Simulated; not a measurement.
AlP: energy along a strain

AlP, F-43m, a = 5.507 Å. The program: PBE, PAW, 420 eV, Γ-centred 8×8×8 mesh on 2 atoms, Gaussian smearing 0.05 eV; no spin polarisation. Cell vectors (Å): 0.000 2.753 2.753; 2.753 0.000 2.753; 2.753 2.753 0.000. The cell is strained by x per cent times the pattern (0 0 0 0 0 1) in the order xx yy zz yz xz xy (engineering shears), with fractional coordinates held. y is the free energy over the start, V0 = 20.874 Å³/atom. Symmetry makes y even in x. Points with a strain past 8.5 % were computed too (2) and aren't used here.

| x (%) | y (meV/atom) |
| --- | --- |
| -5.00 | 13.70 |
| 0.00 | 0.00 |
| 1.25 | 0.86 |
| 2.50 | 3.42 |
| 3.75 | 7.70 |
| 6.25 | 21.43 |
| 7.50 | ? |

Question: Fit y = c2 x² + c4 x⁴ to the other rows, get the stiffness along the pattern, and predict the missing energy.

Answer: Least squares on the rows shown. y = 0.54699 x² + 4.1329×10⁻⁵ x⁴. The clamped-ion stiffness p·C·p = 2 × 5.470 eV × 160.2 / 20.874 Å³ = 84 GPa, which is C66 in these axes (C44 of the cubic crystal). At x = 7.50 the fit asked for gives 30.90 meV/atom. The run gave 30.91 meV/atom, so the fit is 0.01 meV/atom too low, a small miss on the scale of the series.

Cost: 9 runs of about 0.43 core-minutes in all, on Arm Neoverse V2 (shared hosts).